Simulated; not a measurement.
# Rb2MoO4: field gradients against cell size

Reference cell: an entry of the Crystallography Open Database (COD) whose atoms were relaxed with PBE, the cell held.

```cif
data_Rb2MoO4
_symmetry_space_group_name_H-M 'C2/m'
_symmetry_Int_Tables_number 12
_cell_length_a 12.8210
_cell_length_b 6.2530
_cell_length_c 7.8420
_cell_angle_alpha 90.000
_cell_angle_beta 115.640
_cell_angle_gamma 90.000
loop_
_atom_site_label
_atom_site_type_symbol
_atom_site_symmetry_multiplicity
_atom_site_Wyckoff_symbol
_atom_site_fract_x
_atom_site_fract_y
_atom_site_fract_z
Rb1 Rb 4 i 0.5120 0.0000 0.2394
Rb3 Rb 4 i 0.8439 0.0000 0.2541
Mo Mo 4 i 0.1749 0.0000 0.2235
O7 O 4 i 0.3264 0.0000 0.3738
O9 O 4 i 0.0911 0.0000 0.3550
O11 O 8 j 0.6423 0.7322 0.0788
```

One atom of each set is listed; the run and its k-mesh use a cell of 14 atoms with edges of 7.13, 7.13, 7.84 Å.

Level of theory: DFT, PBE, plane waves and PAW, scalar-relativistic, 420 eV cutoff, Γ-centred 4×4×3 k-points, Fermi–Dirac smearing 0.02 eV.

The cell is scaled uniformly, and the ions keep their fractional positions. Five of the sites with a gradient are followed.

Task: How do the gradients (10²¹ V/m²) respond?

Result: 

```csv
V/V₀,Rb1 V_zz (η),Rb3 V_zz (η),Mo V_zz (η),O7 V_zz (η),O9 V_zz (η)
0.95,-3.64 (0.46),-3.95 (0.99),-2.77 (0.56),0.89 (0.57),0.91 (0.83)
0.97,-3.48 (0.45),3.80 (0.99),-2.69 (0.57),1.04 (0.45),1.05 (0.69)
1.00,-3.27 (0.44),3.61 (0.97),-2.57 (0.60),1.27 (0.33),1.27 (0.54)
1.01,-3.20 (0.44),3.55 (0.96),-2.53 (0.61),1.34 (0.30),1.35 (0.50)
1.06,-2.89 (0.42),3.27 (0.92),-2.36 (0.64),1.73 (0.20),1.72 (0.36)
```

Logarithmic slopes d ln|V_zz|/d ln V over the series, for the sites that change steadily: Rb1 -2.1, Mo -1.5, O7 6.1, O9 5.8. Point charges on a uniformly scaled lattice would give −1; charge that moves in the bonds makes the difference.

The atoms aren't relaxed in the scaled cells (forces up to 1.3 eV/Å): every bond scales with the cell, where a real crystal would keep its stiff bonds nearly fixed.

Without spin–orbit coupling (the program notes it for Mo and Rb) the gradients can shift by some per cent, and by up to a factor of two, as the program warns. On some sites the largest principal value moves to another axis along the series, and the sign of V_zz can flip with it.

Cost: 5 timed runs behind this (inputs of 14 atoms) took 32 s to 2 min of wall time each (median 37 s), on one thread of Arm Neoverse V1. Launch command: `dft run input.yaml --threads 1 --pin off --max-ram 3072MiB --backend cpu --events-out ev --progress --plain --runs-dir out`. The hosts were shared with other jobs. The program was a development build.
